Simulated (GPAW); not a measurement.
Runs of GPAW 26.7.0 on Sb. It takes space group Fm-3m (No. 225, cubic). The conventional cell has a = 4.742 Å, b = 4.742 Å, c = 4.742 Å, α = 90.00°, β = 90.00°, γ = 90.00°. Sb (site symmetry m-3m) is surrounded by 12 Sb at 3.35 Å. This isn't the form of Sb at room conditions, which is rhombohedral.

```csv
task,level,potentials or basis,cell,k mesh,cutoff (eV),maxiter,optimizer,fmax,max steps,convergence,gap on the mesh (eV),pressure (GPa),relaxed volume (Å³/atom)
relaxation of cell and atoms,PBEsol,"PAW data sets generated in the run's folder for this functional, pw",relaxed,10 × 10 × 10,600,150,BFGS,0.02 eV/Å,60,density=1e-05 forces=0.0001,none,0.0,25.99
single point,r2SCAN,"GPAW PAW data sets (gpaw-data 1.2.1), pw",as given,8 × 8 × 8,450,120,-,-,-,default,none,0.0,-
relaxation of cell and atoms,PBEsol+D3,"PAW data sets generated in the run's folder for this functional, pw",relaxed,10 × 10 × 10,600,150,BFGS,0.02 eV/Å,60,density=1e-05 forces=0.0001,none,0.1,25.33
phonons,PBE,"GPAW PAW data sets (gpaw-data 1.2.1), pw",as given,7 × 7 × 7,510,150,-,-,-,density=1e-06 eigenstates=1e-09,none,(a),-
relaxation of cell and atoms,PBEsol+D3(BJ)+ATM,"PAW data sets generated in the run's folder for this functional, pw",relaxed,10 × 10 × 10,600,150,BFGS,0.02 eV/Å,60,density=1e-05 forces=0.0001,none,0.0,(b)
relaxation of cell and atoms,PBEsol+D4,"PAW data sets generated in the run's folder for this functional, pw",relaxed,10 × 10 × 10,600,150,BFGS,0.02 eV/Å,60,density=1e-05 forces=0.0001,none,0.0,25.19
relaxation of cell and atoms,PBEsol+D3(BJ),"PAW data sets generated in the run's folder for this functional, pw",relaxed,10 × 10 × 10,600,150,BFGS,0.02 eV/Å,60,density=1e-05 forces=0.0001,none,0.0,24.69
```

Alike in all rows: no spin polarisation; smearing fermi-dirac 0.05 eV.

Problem. Estimate the missing entries.

Solution. (a) 0.5; (b) 24.82.

Caveats: the real-space grid changes only in steps as the cell moves (some runs); pairwise dispersion overbinds metals, which lowers pressure and volume (some runs); the cutoff is short for stress and forces, so pressures can be off by a GPa or more (some runs); the PAW data sets were made with another functional, which shifts forces and pressure a little (some runs); some modes are imaginary (some runs); phonon bands are interpolated from a small supercell (some runs).

A k mesh can miss the band edges, and the runs leave out spin-orbit coupling on Sb.

A gap of «none» marks a metal or a gap under the smearing width.

Cost: 7 timed runs behind this took 30 s to 3.1 min of wall time each (median 61 s), on one thread of AMD EPYC 7R43 (Zen 3) or Arm Neoverse N1. Among them: r2SCAN single point, 30 s; PBEsol cell relaxation, 45 s; PBEsol+D3 cell relaxation, 48 s; PBEsol+D3(BJ) cell relaxation, 61 s; PBEsol+D4 cell relaxation, 61 s; PBE phonon run, 3.1 min. The times give a sense of scale, and aren't a controlled comparison. The hosts were shared, so the times are rough.
